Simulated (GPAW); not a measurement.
Runs of GPAW 26.7.0 on SiC (Moissanite). The structure is hexagonal, space group P6_3mc (No. 186). Conventional cell: a = 3.076 Å, b = 3.076 Å, c = 5.048 Å, α = 90.00°, β = 90.00°, γ = 120.00°. Si (site symmetry 3m) has 4 C at 1.87 to 1.94 Å as nearest neighbours. C (site symmetry 3m) has 4 Si at 1.87 to 1.94 Å as nearest neighbours. 

```csv
task,level,potentials or basis,cell,optimizer,fmax,max steps,target pressure,band path,gap on the mesh (eV),pressure (GPa),relaxed volume (Å³/atom),largest force (eV/Å)
relaxation of cell and atoms,r2SCAN+D4,"GPAW PAW data sets (gpaw-data 1.2.1), pw",relaxed to 20 GPa,BFGS,0.05 eV/Å,40,20 GPa,-,2.90,19.8,-,0.01
band structure,SOGGA,"PAW data sets generated in the run's folder for this functional, pw",as given,-,-,-,-,"GMKGALHA,LM,KH",-,(b),-,(a)
relaxation of cell and atoms,RPBE+D3(BJ),"the program's PAW data sets (release 1.2.1) made for this functional, pw",relaxed,LBFGS,0.02 eV/Å,100,-,-,2.52,0.1,9.69,-
relaxation of cell and atoms,BLYP+D4,"PAW data sets generated in the run's folder for this functional, pw",relaxed,BFGS,0.02 eV/Å,100,-,-,2.91,0.0,10.35,0.01
```

Alike in all rows: no spin polarisation; k mesh 7 × 7 × 4; cutoff (eV) 800; smearing fermi-dirac 0.05 eV.

Problem. Estimate the missing entries.

Solution. (a) 0.76; (b) 1.2.

Caveats: the real-space grid changes only in steps as the cell moves (some runs); an odd mesh through Γ misses points on the zone boundary, where band edges often lie (some runs); the PAW data sets were made with another functional, which shifts forces and pressure a little (some runs).

Runs at the PBE level aren't shown here.

Wall-clock times with 4 atoms in the input: RPBE+D3(BJ) cell relaxation, 28 s; SOGGA band structure, 35 s; BLYP+D4 cell relaxation, 80 s; r2SCAN+D4 cell relaxation, 3.2 min. They ran on one thread of AMD EPYC 9R45 (Zen 5) or Intel Xeon Platinum 8581C (Emerald Rapids). The times give a sense of scale, and aren't a controlled comparison. The hosts were shared, so the times are rough.
